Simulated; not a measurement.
NbTe2: the effect of functional

The system is NbTe2.

```xyz
3
Lattice="3.6702 0.0000 0.0000 -1.8351 3.1785 0.0000 0.0000 0.0000 7.0517" Properties=species:S:1:pos:R:3 pbc="T T T"
Te    0.0000    2.1190    1.7937
Te    1.8351    1.0595    5.2579
Nb    0.0000    0.0000    0.0000
```

Measurements of this composition are mostly on another form, of space group No. 12.

The cell isn't the ideal one: volume scaled by 0.96.

Alike in all runs:

| Property | Result |
| --- | --- |
| Program | unnamed code |
| Task | single point |
| Potentials or basis | all-electron LAPW, scalar-relativistic |
| Cutoff | 225 eV (chosen from the basis error) |
| Basis error allowed | 0.002 eV/atom |
| k mesh | 8 × 8 × 4 |
| Occupations | fermi-dirac, width 0.05 eV |
| Spin | no spin polarisation |

```csv
functional,pressure (GPa),largest force (eV/Å)
LDA,?,?
PBEsol,-0.4,0.36
r2SCAN,2.8,0.42
```

Question: What does the run with functional LDA give?

Answer: Pressure -2.2 GPa; largest force 0.16 eV/Å.

Caveats: this functional lacks dispersion, which binds the layers, so the pressure and a relaxed spacing across them are unreliable (some runs).

Wall times with 3 atoms in the input: LDA single point, 16 s; PBEsol single point, 16 s; r2SCAN single point, 20 s. They ran on 2 threads of Intel Xeon at 2.7 GHz. The times give a sense of scale, and aren't a controlled comparison. The hosts were shared, so the times are rough. The program was a development build.
